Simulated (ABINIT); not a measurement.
The system is SiC (Moissanite 3C).

```xyz
2
Lattice="0.0000 2.1790 2.1790 2.1790 0.0000 2.1790 2.1790 2.1790 0.0000" Properties=species:S:1:pos:R:3 pbc="T T T"
Si    0.0000    0.0000    0.0000
C     3.2685    3.2685    3.2685
```

Program: ABINIT 10.8.3 (patched build). Alike in all runs: no spin polarisation; cell as given; smearing fermi-dirac 0.05 eV. Hardware: 1 thread of Arm Neoverse V1, on a shared host.

Task: Order these runs on this cell by their wall time, lowest first.
A. task band structure; level rPW86PBE; potentials or basis PseudoDojo NC SR PBE v0.4.1 standard; k mesh 10 × 10 × 10; cutoff (eV) 1116; mesh quality not flagged
B. task band structure; level r2SCAN; potentials or basis unnamed-code NC PBE; k mesh 10 × 10 × 10; cutoff (eV) 1333; mesh quality not flagged
C. task band structure; level OLYP; potentials or basis JTH PAW PBE v2.0; k mesh 10 × 10 × 10; cutoff (eV) 544; fine-grid cutoff 1088.46 eV; mesh quality not flagged
D. task single point; level r2SCAN; potentials or basis JTH PAW PBE v2.0; k mesh 4 × 4 × 4; cutoff (eV) 653; fine-grid cutoff 1251.72 eV; mesh quality coarse

Result: D (14 s), C (33 s), A (69 s), B (730 s).

Caveats: some runs use coarse meshes; a meta-GGA on potentials with a model core is unreliable (some runs).

Runs at the PBE level aren't shown here.
